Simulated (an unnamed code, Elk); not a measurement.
Density of states of YSe

```xyz
2
Lattice="0.0000 2.8750 2.8750 2.8750 0.0000 2.8750 2.8750 2.8750 0.0000" Properties=species:S:1:pos:R:3 pbc="T T T"
Y     0.0000    0.0000    0.0000
Se    2.8750    2.8750    2.8750
```

The cell is COD entry 1527462, as deposited and not checked against the literature; nothing was relaxed.

Spin polarisation is left out, and whether a magnetic state lies lower isn't shown here.

Computed with Elk 11.2.3 with local patches, DFT, PBE, all-electron APW+lo, Dirac cores, scalar-relativistic bands.

The runs use a Γ-centred 8×8×8 k mesh, Fermi–Dirac smearing of 0.0136 eV, R·Kmax = 8 on the mean sphere radius, lmax = 10, no spin polarisation; the unnamed code's LAPW agrees with Elk's plain run of this crystal in finding no gap (where the two part, Elk's levels and gaps are left out).

States per eV and cell, averaged over 0.6 eV, from -7.3 to 6.4 eV, with energies (bin centres) from the Fermi level; empty bins are left out. The partial columns, the largest 3 alone, are parts inside the muffin-tin spheres by angular momentum, or the part between the spheres (interstitial), summed over atoms of an element.

| E (eV) | total | interstitial | Y d | Se p |
| --- | --- | --- | --- | --- |
| -7.1 | 0.01 | 0.00 | 0.00 | 0.00 |
| -6.5 | 0.55 | 0.27 | 0.02 | 0.22 |
| -5.9 | 1.86 | 0.85 | 0.08 | 0.79 |
| -5.3 | 1.23 | 0.53 | 0.06 | 0.56 |
| -4.8 | 3.71 | 1.37 | 0.35 | 1.86 |
| -4.2 | 2.44 | 0.86 | 0.20 | 1.30 |
| -3.6 | 0.55 | 0.18 | 0.03 | 0.31 |
| -3.0 | 0.04 | 0.01 | 0.00 | 0.02 |
| -1.9 | 0.05 | 0.03 | 0.02 | 0.00 |
| -1.3 | 0.29 | 0.15 | 0.10 | 0.02 |
| -0.7 | 0.56 | 0.28 | 0.20 | 0.04 |
| -0.1 | 0.98 | 0.47 | 0.38 | 0.06 |
| 0.5 | 1.36 | 0.62 | 0.55 | 0.09 |
| 1.0 | 1.39 | 0.58 | 0.63 | 0.05 |
| 1.6 | 2.44 | 0.86 | 1.27 | 0.10 |
| 2.2 | 3.35 | 1.07 | 1.85 | 0.15 |
| 2.8 | 3.58 | 1.10 | 1.96 | 0.19 |
| 3.3 | 2.34 | 0.79 | 1.13 | 0.14 |
| 3.9 | 1.30 | 0.51 | 0.46 | 0.10 |
| 4.5 | 0.78 | 0.30 | 0.23 | 0.08 |
| 5.1 | 1.48 | 0.55 | 0.47 | 0.17 |
| 5.7 | 0.83 | 0.28 | 0.30 | 0.11 |
| 6.2 | 0.68 | 0.28 | 0.16 | 0.11 |

Which of the resolved shells contributes most within 0.3 eV of the Fermi level?

Y d, with 39 % of all states there; Se p follows with 6 %.

Wall times with 2 atoms in the input: unnamed code, 13 s, on one thread (processor not recorded). The unnamed code was a development build.
